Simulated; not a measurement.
Calculated with an electronic-structure code: Rb₂PbCl₆, relaxation

The command:

```bash
dft run input.yaml --threads 2 --pin off --max-ram 3584MiB --backend cpu --events-out ev --progress --plain --runs-dir out
```

Input:

```yaml
crystal:
  lattice:
    - [0.0, 5.09470472, 5.09470472]
    - [5.09470472, 0.0, 5.09470472]
    - [5.09470472, 5.09470472, 0.0]
  atoms:
    - { symbol: Rb, position: [0.25, 0.25, 0.25] }
    - { symbol: Rb, position: [0.75, 0.75, 0.75] }
    - { symbol: Cl, position: [0.76, 0.24, 0.24] }
    - { symbol: Cl, position: [0.24, 0.76, 0.24] }
    - { symbol: Cl, position: [0.24, 0.76, 0.76] }
    - { symbol: Cl, position: [0.76, 0.24, 0.76] }
    - { symbol: Cl, position: [0.24, 0.24, 0.76] }
    - { symbol: Cl, position: [0.76, 0.76, 0.24] }
    - { symbol: Pb, position: [0.0, 0.0, 0.0] }
  symmetry: { tolerance: 0.0003 }
kpoints:
  mp_grid: { grid: [5, 5, 5], shift: [0, 0, 0] }
magnetization:
  spin_polarized: false
scf:
  occupations: { method: methfessel_paxton, width: 0.0135 }
  lower_state_search: "off"
hamiltonian:
  pseudopotentials: { kind: paw }
  xc: r2scan
basis:
  ecutwfc: 500
  fft_grid_basis: typed
relax:
  max_steps: 80
  f_tol: 0.03
output:
  forces: true
  stress: true
  eigenvalues: true
  bader: true
  populations: true
  elf: true
  write_potential: true
  volumetric_format: npy
  dos:
    e_range: [-12, 8]
    de: 0.05
    projected: { site_lists: { Cl: [Cl], Pb: [Pb], Rb: [Rb] } }
  write_density: true
checkpoint:
  read: saved_state
```

Origin of the cell: a database entry, scaled a little.

The saved state is a converged single point of the same cell.

Output (shortened):

```
Warning: output.stress: scf.convergence.dr2_threshold = 1e-7 eV (the SCF's general default) is looser than the 9e-10 eV advised for a printed stress (1e-10 eV for each atom of the cell: 9). W […]
Pseudopotentials: kind: paw
Pseudopotential: Rb, paw, valence charge 9, recommended cutoff 500 eV (meta_gga), Rb.paw
Pseudopotential: Cl, paw, valence charge 7, recommended cutoff 500 eV (meta_gga), Cl.paw
Pseudopotential: Pb, paw, valence charge 14, recommended cutoff 500 eV (meta_gga), Pb.paw
Functional definition: r2SCAN
  exchange = r2scan_x(k0 = k0, k1 = k1, a1 = a1)
  correlation = r2scan_c
Crystal: 9 atoms, lattice volume = 264.476 Å³
Basis set: ecut = 500 eV, 6735 PW (Γ), exchange–correlation on 216×216×216 points (64 copies of the dense FFT grid, shifted against one another)
Bands: 46, of which v1, the nominal top of the filled ones, is band 37 counted from 1 (36 counted from 0)
[… 13 lines left out …]
Initial density: read from a saved state, or passed on in memory by an earlier SCF of this step, an earlier step, the calling program or the single point that the run made first
Functional: x = r2scan, c = r2scan; τ floored in thin density (d = 2e-4 eV/Å³)
SCF iter   1: F=—  HF=-24991.744339 eV  Δρ=4.39e-4  dr2=4.61e-4  dr2_τ=1.75e-4
SCF iter   2: F=—  HF=-24991.744726 eV  S|Δr|=    0.00e0  Δρ=2.17e-4  dr2=6.55e-5  dr2_τ=3.63e-5
SCF iter   3: F=—  HF=-24991.744729 eV  S|Δr|=    0.00e0  Δρ=7.24e-5  dr2=1.17e-5  dr2_τ=3.32e-6
SCF iter   4: F=—  HF=-24991.744747 eV  S|Δr|=    0.00e0  Δρ=1.19e-5  dr2=2.64e-7  dr2_τ=1.41e-7
SCF iter   5: F=-24991.744748 eV  HF=-24991.744748 eV  S|Δr|=    0.00e0  Δρ=3.01e-6  dr2=1.28e-8  dr2_τ=7.84e-9
relax step   1: F+E_penalty+E_count = -24991.744748 eV  Δ(F+E_penalty+E_count) = +0.000e0 eV  max|allowed force component| = 1.118e0 eV/Å  Δτ_max = 0.0000 Å  (5 SCF iters, accepted)
relax step   2: F+E_penalty+E_count = -24991.939979 eV  Δ(F+E_penalty+E_count) = -1.952e-1 eV  max|allowed force component| = 5.071e-1 eV/Å  Δτ_max = 0.1425 Å  (5 SCF iters, dr2 threshold 7.82e-5 eV, accepted)
relax step   3: F+E_penalty+E_count = -24992.024022 eV  Δ(F+E_penalty+E_count) = -8.404e-2 eV  max|allowed force component| = 5.382e-2 eV/Å  Δτ_max = 0.0487 Å  (5 SCF iters, dr2 threshold 1.61e-5 eV, accepted)
relax step   4: F+E_penalty+E_count = -24992.024843 eV  Δ(F+E_penalty+E_count) = -8.207e-4 eV  max|allowed force component| = 1.279e-3 eV/Å  Δτ_max = 0.0052 Å  (5 SCF iters, accepted)
SCF 5 converged in 2 iterations: F = -24992.024843 eV  dr2 = 7.54e-9
SCF converged after 2 iterations
Stability not checked: this state was not tested for a lower state beside it, because cold or Methfessel-Paxton smearing, or corrected tetrahedra, fill the levels in a way that the test cannot read (fill_not_monotonic; […]
Free energy (F): -24992.024843 eV
Harris-Foulkes:  -24992.024843 eV  (|F-HF|=2.73e-9)
Internal energy: -24992.024843 eV  (E = F + TS)
E sigma→0 (E₀):  -24992.024843 eV
Fermi energy:    2.589538 eV
--- Per-component energies (eV) ---
  E_band       = -444.360859
  E_kinetic    = 1640.462582
  E_local      = -4211.457957  (includes V_loc(G=0)·N_el)
  E_nonlocal   = 869.614406
  E_hartree    = 1422.400361
  E_xc         = -1078.050867
  E_vxc        = -1249.608334  (∫ρ·V_xc dr)
  E_paw        = -19713.429961  (= ΣΔE_a)
  E_vpaw       = -407.456963  (= ΣTr[D̂ρ^β])
  E_aug_tail   = 0.000234  (compensation charges beyond the density's cutoff)
  E_vtau       = 69.285472  (kinetic-family band-sum trace: ∫τ·v_τ [+ j·A + Jᵃ·Aᵃ] dr)
  E_ewald      = -3921.416849
  E_core_change = -0.146793  (= ΣΔE_core)
  E_smearing   = -0.000000  (= −TS)
  Σ components = -24992.024843   (vs F -24992.024843, Δ=0.00e0)
--- Forces (eV/Å), atoms counted from 1 ---
  atom   1  Rb     0.000000     0.000000    -0.000000
  atom   2  Rb    -0.000000    -0.000000     0.000000
  atom   3  Cl     0.001253     0.000000    -0.000000
  atom   4  Cl    -0.000000     0.001253     0.000000
  atom   5  Cl    -0.001253    -0.000000    -0.000000
  atom   6  Cl     0.000000    -0.001253    -0.000000
  atom   7  Cl     0.000000    -0.000000     0.001253
  atom   8  Cl     0.000000     0.000000    -0.001253
  atom   9  Pb     0.000000    -0.000000    -0.000000
  max |Σ_I F_I| component: 4.55e-18 eV/Å
--- Stress (GPa, compression-positive) ---
        0.478885       0.000000      -0.000000
        0.000000       0.478885       0.000000
        0.000000       0.000000       0.478885
  P = ⅓ Tr σ = 0.4789 GPa (4.789 kbar)
--- Relaxed structure (4 steps of the walk, 4 accepted, 0 SCFs on fresh bases) ---
  F+E_penalty+E_count = -24992.024843 eV   max|allowed force component| = 1.279e-3 eV/Å
  atoms:
    - { symbol: Rb, position: [0.25, 0.25, 0.25] }
    - { symbol: Rb, position: [0.75, 0.75, 0.75] }
    - { symbol: Cl, position: [0.751305, 0.248695, 0.248695] }
    - { symbol: Cl, position: [0.248695, 0.751305, 0.248695] }
    - { symbol: Cl, position: [0.248695, 0.751305, 0.751305] }
    - { symbol: Cl, position: [0.751305, 0.248695, 0.751305] }
    - { symbol: Cl, position: [0.248695, 0.248695, 0.751305] }
    - { symbol: Cl, position: [0.751305, 0.751305, 0.248695] }
    - { symbol: Pb, position: [3.329e-18, 1.513e-18, -2.723e-18] }
--- Löwdin populations: 9 sites ---
  site symbol       q [e]
     0     Rb      8.2184
     1     Rb      8.2184
     2     Cl      7.4013
     3     Cl      7.4013
     4     Cl      7.4013
     5     Cl      7.4013
     6     Cl      7.4013
     7     Cl      7.4013
     8     Pb     12.8668
  spilling = 0.003897 (of n_electrons = 74.000000)
--- Bader charges: 9 sites ---
  site symbol  charge [e]  shift [e]
     0     Rb      0.8912     0.0000
     1     Rb      0.8912     0.0000
     2     Cl     -0.5888     0.0001
     3     Cl     -0.5888     0.0001
     4     Cl     -0.5888     0.0001
     5     Cl     -0.5888     0.0001
     6     Cl     -0.5888     0.0001
     7     Cl     -0.5888     0.0001
     8     Pb      1.7507     0.0007
  estimated error of the sums over rays = 1.0e-4 e
```

Before:

Space group Fm-3m (No. 225); the run's cell has a = 7.205 Å, b = 7.205 Å, c = 7.205 Å, α = 60.00°, β = 60.00°, γ = 60.00°. Shortest distances: Cl–Pb 2.45 Å, Cl–Cl 3.46 Å.

The relaxed structure.

Space group Fm-3m (No. 225); the run's cell has a = 7.205 Å, b = 7.205 Å, c = 7.205 Å, α = 60.00°, β = 60.00°, γ = 60.00°. Shortest distances: Cl–Pb 2.53 Å, Cl–Cl 3.58 Å.

- Free energy lowered by: 31.1 meV/atom
- Final pressure: 0.48 GPa
- Relaxation steps listed: 4
- Formation energy (elements under the same functional, gases as molecules, uncorrected): -1.563 eV/atom

Caveats: no spin-orbit coupling, though heavy elements are present; the SCF threshold is looser than advised for a stress; the relaxation held the start's symmetry, so the end may be a saddle point.

Time: 74 s on 2 threads of Arm Neoverse V1, on a shared host, peak memory 1.3 GiB, from a saved density.
